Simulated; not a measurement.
Crystal: ThIr2.

```xyz
6
Lattice="0.0000 3.8210 3.8210 3.8210 0.0000 3.8210 3.8210 3.8210 0.0000" Properties=species:S:1:pos:R:3 pbc="T T T"
Th    5.7315    5.7315    5.7315
Th    3.8210    3.8210    3.8210
Ir    2.8658    0.9553    2.8658
Ir    2.8658    2.8658    0.9553
Ir    0.9553    2.8658    2.8658
Ir    0.9553    0.9553    0.9553
```

Base run:

- Program: an electronic-structure code
- Functional: r2SCAN
- Potentials or basis: built-in PAW
- Cutoff: 500 eV (not typed: the program's choice for these potentials)
- k mesh: 5 × 5 × 5
- Occupations: fermi-dirac, width 0.05 eV
- Spin: no spin polarisation
- Hubbard terms: Ir d U = 8 eV, Th f U = 8 eV

Its results: band gap on the k mesh none (metal or under the smearing width); pressure 13.9 GPa.

Question: The run is repeated on the same cell with these changes: functional from r2SCAN to LDA; cutoff from 500 eV (not typed: the program's choice for these potentials) to 420 eV (not typed: the program's choice for these potentials); hubbard terms from Ir d U = 8 eV, Th f U = 8 eV to none; hubbard projectors from ortho-atomic (the default) to none. What comes out?

Answer: Band gap on the k mesh none (metal or under the smearing width); pressure -5.7 GPa.

Several settings changed at once, so the effect can't be laid on one alone.

Caveats: spin-orbit coupling is left out, which moves the levels of the heavy elements; the PAW data sets come from PBE, with cores solved anew for the run's functional, which leaves a small shift of forces and pressure; the magnetic or orbital state may not be the lowest (some runs); U without spin polarisation on a metal has little footing (some runs); the U is typed as a test and isn't derived for this compound (some runs).

Timing: two timed runs behind this (inputs of 6 atoms) took 14 s of wall time each, on 2 threads of Arm Neoverse V1. Among them: LDA band structure, 14 s. Launch command: `dft run input.yaml --threads 2 --pin off --max-ram 5632MiB --backend cpu --events-out ev --progress --plain --runs-dir out`. The hosts were shared, and the program was a development build.
